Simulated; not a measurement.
Computed with DFT PBE, scalar-relativistic, plane waves, PAW, and for the lanthanide a 4f-in-core norm-conserving potential. All cells share a 690 eV cutoff and Γ-centred k meshes spaced at most about 0.3 Å⁻¹ (2π included). No spin polarisation.

Each guess is relaxed in cell and atoms at zero pressure, on a coarse mesh first where it starts far from rest and then on a converged one. The steps can't lower the symmetry of the start, but it can rise. Energies are static (0 K, no zero-point motion).

Two unrelaxed guesses for TmN:

A.

```yaml
crystal:
  lattice:
    - [0.00000, 2.57425, 2.57425]
    - [2.57425, 0.00000, 2.57425]
    - [2.57425, 2.57425, 0.00000]
  atoms:
    - { symbol: Tm, position: [0.00000, 0.00000, 0.00000] }
    - { symbol: N, position: [0.75000, 0.75000, 0.75000] }
```

B.

```yaml
crystal:
  lattice:
    - [0.00000, 2.69052, 2.69052]
    - [2.69052, 0.00000, 2.69052]
    - [2.69052, 2.69052, 0.00000]
  atoms:
    - { symbol: Tm, position: [0.00000, 0.00000, 0.00000] }
    - { symbol: N, position: [0.50000, 0.50000, 0.50000] }
```

Question: Which guess leads to the lower structure, and by how much?

Answer: B ends lower, by 253 meV/atom. A: F-43m at 17.1 Å³/atom → F-43m (zinc blende type) at 17.2 Å³/atom; B: Fm-3m at 19.5 Å³/atom → Fm-3m (rock salt type) at 13.8 Å³/atom. Counting N atoms around Tm (those within 1.25 times the shortest such distance or 1.15 times the sum of covalent radii, 1.27 where that leaves under three), the end of A has Tm 4 and the end of B has Tm 6. End of A. Conventional cell: a = 5.163 Å. Tm is surrounded by 4 N at 2.24 Å; N is surrounded by 4 Tm at 2.24 Å. End of B. Conventional cell: a = 4.799 Å. Around Tm lie 6 N at 2.40 Å; N has 6 Tm at 2.40 Å.

Ends held by symmetry can be saddle points.

The lanthanide is trivalent by construction, without f bands, f moments or other valences.
